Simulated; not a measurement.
HgSe under changes of volume

One of the cells (24.506 Å³/atom); the others are scaled copies at fixed shape and fractional positions:

```xyz
2
Lattice="0.0000 2.9046 2.9046 2.9046 0.0000 2.9046 2.9046 2.9046 0.0000" Properties=species:S:1:pos:R:3 pbc="T T T"
Hg    0.0000    0.0000    0.0000
Se    2.9046    2.9046    2.9046
```

Measurements of this composition are mostly on another form, of space group No. 216.

```yaml
Program: an electronic-structure code
Functional: HSE06
Potentials_or_basis: built-in PAW
Cutoff: "420 eV (not typed: the program's choice for these potentials)"
k_mesh: 6 × 6 × 6
Occupations: fermi-dirac, width 0.05 eV
Spin: no spin polarisation
```

```tsv
volume (Å³/atom)	energy over the lowest point (meV/atom)	pressure (GPa)
23.035	?	?
23.525	0.00	0.3
24.015	0.86	-1.0
24.506	5.58	-2.2
24.996	13.68	-3.2
25.486	24.83	-4.1
25.976	38.65	-4.9
```

Problem. What does the run at 23.035 Å³/atom give?

Solution. Energy over the lowest point 3.54 meV/atom; pressure 1.8 GPa.

Worked out: A Birch-Murnaghan fit of order 3 (a polynomial in V^(-2/3)) to the other rows has its minimum at 23.66 Å³/atom with B0 = V·E''(V) = 66 GPa and B' = 4.7. It gives 3.46 meV/atom at 23.035 Å³/atom, against the run's 3.54, and -dE/dV = 1.9 GPa, against 1.8.

Energies are extrapolated to zero smearing.

Caveats: the PAW data sets come from PBE, with cores solved anew for the run's functional, which leaves a small shift of forces and pressure; the thresholds are loose for stress.

Cost: 7 timed runs behind this (HSE06 single point; inputs of 2 atoms) took 22 to 28 s of wall time each (median 24 s), on one NVIDIA H100 GPU, with 2 threads of AMD EPYC 7R13 (Zen 3). The hosts were shared with other jobs. The program was a development build.
